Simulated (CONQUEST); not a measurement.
**HgTe (Coloradoite) under changes of volume**

One of the cells (33.215 Å³/atom); the others are scaled copies at fixed shape and fractional positions:

```
Hg Te
1.0
     4.54599    0.00000    0.00000
     0.00000    4.54599    0.00000
     0.00000    0.00000    6.42900
Hg Te
2 2
Direct
  0.00000 0.00000 0.00000
  0.50000 0.50000 0.50000
  0.00000 0.50000 0.25000
  0.50000 0.00000 0.75000
```

* Program: CONQUEST 1.3
* Functional: PBE
* Potentials or basis: PseudoDojo NC PBE, SZP, grid of 48 × 48 × 60 points
* k mesh: 6 × 6 × 4
* Occupations: fermi-dirac, width 0.05 eV
* Spin: no spin polarisation

| volume (Å³/atom) | energy over the lowest point (meV/atom) | pressure (GPa) |
| --- | --- | --- |
| 31.223 | 176.65 | 11.4 |
| 31.887 | 132.78 | 9.7 |
| 32.551 | ? | ? |
| 33.215 | 64.32 | 6.9 |
| 33.880 | 38.31 | 5.6 |
| 34.544 | 17.16 | 4.6 |
| 35.208 | 0.00 | 3.7 |

**Question.** What does the run at 32.551 Å³/atom give?

**Answer.** Energy over the lowest point 95.60 meV/atom; pressure 8.3 GPa.

Worked out: A Birch-Murnaghan fit of order 3 (a polynomial in V^(-2/3)) to the other rows has no minimum within the range. It gives 95.57 meV/atom at 32.551 Å³/atom, against the run's 95.60, and -dE/dV = 8.2 GPa, against 8.3.

Energies are extrapolated to zero smearing.

Caveats: the atomic basis is small; the basis of atomic orbitals isn't converged, which shifts pressures, moduli and gaps; the run breaks the cell's symmetry a little (some runs).

Run times: 7 timed runs behind this (PBE equation of state) took 30 to 34 s of wall time each (median 31 s), on one thread of Intel Xeon Platinum 8375C (Ice Lake). Launch command: `Conquest`. The hosts were shared with other jobs.
